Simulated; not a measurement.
Response of ScRu to small distortions

```
Sc Ru
1.0
     3.19853    0.00000    0.00000
     0.00000    3.19853    0.00000
     0.00000    0.00000    3.19853
Sc Ru
1 1
Direct
  0.50000 0.50000 0.50000
  0.00000 0.00000 0.00000
```

Atom numbers follow the list: Sc1, Ru2.

Structure from Materials Project entry mp-30867 (possibly hypothetical), not relaxed further.

Spin polarisation is left out, and whether a magnetic state lies lower isn't shown here.

All numbers below come from DFT, LDA, all-electron LAPW, scalar-relativistic.

The runs use a Γ-centred 10×10×10 k mesh, Fermi–Dirac smearing of 0.08 eV, basis error target 0.5 meV/atom, no spin polarisation.

The unchanged cell is at -8.91 GPa, so energy changes include a term −P ΔV where the volume moves.

In a metal, stresses and small energies carry noise from the k mesh.

x, y and z are the Cartesian axes of the cell as listed; fractional coordinates follow a strain, and an engineering shear is twice the off-diagonal strain component.

With this change (x and y strained by +2 %, z held), what becomes of the energy and stress?

Energy change +48 meV/atom; stress change (xx, yy, zz, yz, xz, xy) -5.47, -5.47, -3.02, 0.00, 0.00, 0.00 GPa, compression positive.

With this change (z strained by +3 % at fixed volume), what becomes of the energy and stress?

Energy change +9 meV/atom; stress change (xx, yy, zz, yz, xz, xy) 2.02, 2.02, -3.61, 0.00, 0.00, 0.00 GPa, compression positive.

With atom 2 (Ru) moved by (0.0800, 0.0000, 0.0000) Å: energy change +7 meV/atom; stress change (xx, yy, zz, yz, xz, xy) 0.10, 0.30, 0.30, 0.00, 0.00, 0.00 GPa, compression positive; change of the force on Ru2 (-0.369, 0.000, 0.000) eV/Å.

What force constant does this one finite step give for Ru2 along its displacement (all its periodic images move with it)?

k = −ΔF·u/|u|² = 4.61 eV/Å², so the force pulls the atom back.

Time and hardware: 4 timed runs behind this (inputs of 2 atoms) took 20 to 58 s of wall time each, on one thread of Arm Neoverse V2 (where recorded). Launch command of the longest: `dft run input.yaml --threads 1 --pin off --max-ram 2048MiB --backend cpu --events-out ev --progress --plain --runs-dir out`. Some hosts were shared, so the times are rough. The program was a development build.
